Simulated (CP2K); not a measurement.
Crystal: LaN.

```xyz
4
Lattice="4.4585 0.0000 0.0000 0.0000 4.4585 0.0000 0.0000 0.0000 3.7561" Properties=species:S:1:pos:R:3 pbc="T T T"
La    0.0000    2.2292    2.7739
La    2.2292    0.0000    0.9822
N     0.0000    0.0000    0.0000
N     2.2292    2.2292    0.0000
```

The cell comes from a database or a generator and needn't be the stable form of this composition.

Base run:

```yaml
Program: CP2K 2026.2
Functional: HLE17
Potentials_or_basis: GTH_POTENTIALS La GTH-PBE-q11; POTENTIAL_UZH N GTH-PBE-q5; TZVP-MOLOPT-SR-GTH, TZVP-MOLOPT-PBE-GTH basis
Density_cutoff: 9184 eV
k_mesh: 6 × 6 × 7
Occupations: fermi-dirac, width 0.05 eV
Spin: no spin polarisation
```

Its results: pressure -8.5 GPa; largest force 0.885 eV/Å.

Task: The run is repeated on the same cell with these changes: functional from HLE17 to LDA. What comes out?

Result: Pressure -3.4 GPa; largest force 0.004 eV/Å.

Caveats: the potentials were made for another functional, which shifts forces and pressure; the basis of atomic orbitals isn't converged, which shifts pressures, moduli and gaps; the potentials were made for a functional far from this one (some runs).

Wall times with 4 atoms in the input: LDA band structure, 46 s; HLE17 band structure, 2.5 min. They ran on 4 MPI ranks of Arm Neoverse V1. Launch command: `OMP_NUM_THREADS=1 mpirun -n 4 cp2k.psmp -i lan_bands.inp -o lan_bands.out`. The times give a sense of scale, and aren't a controlled comparison. The hosts were shared, so the times are rough.
